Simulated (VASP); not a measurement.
Write the native input for VASP 6.6.1 that does the following.

```
Task                   : single point
Functional             : PBE
Potentials or basis    : VASP PAW PBE potentials, release 64 (Li_sv, H, F)
Cutoff                 : 520 eV
k mesh                 : 10 × 10 × 6
Occupations            : gaussian, width 0.02 eV
Spin                   : no spin polarisation
Dipole correction      : no
Further INCAR settings : ALGO = Fast; EDIFF = 1e-06; NBANDS = 17
```

The structure of LiHF2 lies in POSCAR:

```
LiHF2
1.0
    2.5474960000     -1.5348990000      0.0000000000
    2.5474960000      1.5348990000      0.0000000000
   -2.5269440000      0.0000000000      4.2015200000
Li H F
1 1 2
Direct
    0.0000000000      0.0000000000      0.0000000000
    0.0000000000      0.0000000000      0.5000000000
    0.2840480502      0.1518113362      0.7734866113
    0.7901970000      0.7901970000      0.2492980000
```

The cell comes from a database or a generator and needn't be the stable form of this composition.

The cell isn't the ideal one: one atom moved.

The input as run:

INCAR

```
PREC = Accurate ; ENCUT = 520
EDIFF = 1E-6 ; ISMEAR = 0
SIGMA = 0.02 ; LREAL = F
LASPH = T ; NELM = 100
ALGO = Fast ; ISIF = 2
LWAVE = F ; LCHARG = F
GGA = PE ; NBANDS = 17
```

KPOINTS

```
Automatic mesh
0
Gamma
  10 10 6
```

Potentials or basis: VASP PAW PBE potentials, release 64 (Li_sv, H, F).

Run with:

```sh
$ cat potpaw_PBE.64/Li_sv/POTCAR potpaw_PBE.64/H/POTCAR potpaw_PBE.64/F/POTCAR > POTCAR
$ mpirun -np 1 vasp_std > vasp.out
```

It gave:

```
Largest force          : 1.463 eV/Å
Band gap on the k mesh : 8.04 eV, indirect (least direct gap 8.19 eV)
```

Caveat: forces of over 1 eV/Å show positions far from the minimum, so gaps and moduli don't describe the material at rest.

Run time: 80 s on 1 thread of Intel(R) Xeon(R) 6975P-C (Granite Rapids), on a shared host, peak memory 0.26 GiB.
